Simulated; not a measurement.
# CuO (Tenorite): the effect of functional

CuO (Tenorite):

```
CELL_PARAMETERS angstrom
2.37267 -1.73382 0.00000
2.37267 1.73382 0.00000
-0.86121 0.00000 5.12443
ATOMIC_POSITIONS crystal
Cu 0.50000 0.00000 0.50000
Cu 0.00000 0.50000 0.00000
O 0.41840 0.58160 0.75000
O 0.58160 0.41840 0.25000
```

The cell isn't the ideal one: volume scaled by 1.04.

Alike in all runs:

```yaml
Program: an electronic-structure code
Task: single point
Potentials_or_basis: built-in PAW
k_mesh: 10 × 10 × 5
Occupations: fermi-dirac, width 0.05 eV
Spin: no spin polarisation
```

```csv
functional,cutoff,pressure (GPa),largest force (eV/Å)
LDA,420 eV (not typed: the program's choice for these potentials),-15.3,0.58
r2SCAN,500 eV (not typed: the program's choice for these potentials),?,?
PBE,420 eV (not typed: the program's choice for these potentials),-1.0,0.38
```

Question: What does the run with functional r2SCAN give?

Answer: Pressure -7.8 GPa; largest force 0.40 eV/Å.

Caveats: the run has no spin polarisation; the PAW data sets come from PBE, with cores solved anew for the run's functional, which leaves a small shift of forces and pressure (some runs).

Wall-clock times with 4 atoms in the input: PBE single point, 4.1 s; LDA single point, 5 s; r2SCAN single point, 12 s. They ran on 2 threads of Arm Neoverse V1. The times give a sense of scale, and aren't a controlled comparison. The hosts were shared, so the times are rough. The program was a development build.
